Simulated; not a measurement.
## InAu3, a database entry at a rescaled volume

```xyz
8
Lattice="5.9042 0.0000 0.0000 0.0000 4.7786 0.0000 0.0000 0.0000 5.2035" Properties=species:S:1:pos:R:3 pbc="T T T"
Au    0.0000    2.3893    3.4863
Au    2.9521    0.0000    1.7171
In    0.0000    0.0000    1.7171
In    2.9521    2.3893    3.4863
Au    1.4761    0.0000    4.3345
Au    4.4282    0.0000    4.3345
Au    4.4282    2.3893    0.8690
Au    1.4761    2.3893    0.8690
```

The numbers come from plane-wave PAW DFT: PBE, no spin polarisation, 420 eV, 5×6×5 Γ-centred k points, cold occupations (width 0.0787 eV). Nothing was relaxed.

(1) Which atom feels the largest force, and which way?

(2) Is the cell too large or too small?

(3) How is the charge shared?

(4) What happens at the Fermi level?

Origin: a database entry at a rescaled volume.

Results:

(1) The largest is on Au1 (and as large on other atoms): 0.16 eV/Å, components (0.00, 0.00, -0.16). It makes 107° with the line to a nearest neighbour, Au5 at 2.93 Å.

(2) The pressure is 4.0 GPa (compression positive), so with the atoms held at these fractions the cell would first expand.

(3) Bader charges in e: In +0.89, Au -0.30. In the mean In gives up most and Au takes most.

(4) It is a metal, with about 2.6 states/eV a cell as the mean within 0.25 eV of the Fermi level, mostly In p (30 %), Au d (25 %) and Au s (22 %).

The run behind this (8 atoms in its input) needed 2 min (wall time) on one thread (processor not recorded). The command was `dft run input.yaml --threads 1 --pin off --max-ram 2560MiB --backend cpu --events-out ev --progress --plain --runs-dir out`. The program was a development build.
